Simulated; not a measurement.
# Li3Sb (Fm-3m): equation of state

How stiff is Li3Sb (Fm-3m)? Energies and pressures are computed at volumes on both sides of the relaxed cell and fitted.

Method: DFT PBE, scalar-relativistic, plane waves, PAW.

## Step 1: The system as given

The structure is cubic, space group Fm-3m (No. 225). The conventional cell has a = 6.550 Å, b = 6.550 Å, c = 6.550 Å, α = 90.00°, β = 90.00°, γ = 90.00°. Around Li (site symmetry m-3m) lie 8 Li at 2.84 Å. Li (site symmetry -43m) has 4 Li at 2.84 Å and 4 Sb at 2.84 Å in its first shell of neighbours. Sb (site symmetry m-3m) is surrounded by 8 Li at 2.84 Å.

Coordinates:

```cif
data_structure
_symmetry_space_group_name_H-M 'P 1'
_symmetry_Int_Tables_number 1
_cell_length_a 4.6316
_cell_length_b 4.6316
_cell_length_c 4.6316
_cell_angle_alpha 60.000
_cell_angle_beta 60.000
_cell_angle_gamma 60.000
_cell_volume 70.26
loop_
_atom_site_label
_atom_site_type_symbol
_atom_site_fract_x
_atom_site_fract_y
_atom_site_fract_z
_atom_site_occupancy
Li1 Li 0.50000 0.50000 0.50000 1
Li2 Li 0.25000 0.25000 0.25000 1
Li3 Li 0.75000 0.75000 0.75000 1
Sb1 Sb 0.00000 0.00000 0.00000 1
```

An earlier run at PBE left this cell at 17.564 Å³/atom and 0.00 GPa (10×10×10 mesh).

Volume factors to run: 0.980, 1.020, 0.960, 1.040.

## Step 2: Scaling the volume by 0.980

The input, input.yaml:

```yaml
crystal:
  lattice:
    - [0.0, 3.2530681794, 3.2530681794]
    - [3.2530681794, 0.0, 3.2530681794]
    - [3.2530681794, 3.2530681794, 0.0]
  atoms:
    - { symbol: Li, position: [0.5, 0.5, 0.5] }
    - { symbol: Li, position: [0.25, 0.25, 0.25] }
    - { symbol: Li, position: [0.75, 0.75, 0.75] }
    - { symbol: Sb, position: [0.0, 0.0, 0.0] }
basis:
  ecutwfc: 420
  ecutrho_ratio: 4
kpoints:
  mp_grid: { grid: [10, 10, 10] }
hamiltonian:
  xc: pbe
scf:
  occupations: { method: gaussian, width: 0.05 }
output:
  forces: true
  stress: true
  eigenvalues: true
```

Started as:

```console
dft run input.yaml --threads 2 --pin off --max-ram 2662MiB --backend cpu --events-out ev --progress --plain --runs-dir out
```

The runs that follow: Volume × 1.020; At 0.960 of the relaxed volume; Volume × 1.040.

**Question.** What will these runs give? Wanted: V0; B0; B0′; scatter of the fit.

As calculated:

```
          quantity           value
                V0  17.563 Å³/atom
                B0          32 GPa
               B0′             3.9
scatter of the fit  0.000 meV/atom
```

The fitted minimum lies at 17.56 Å³/atom, and the bulk modulus is 32 GPa, which is soft. One per cent of compression takes about 0.32 GPa. These are values at 0 K without zero-point motion.
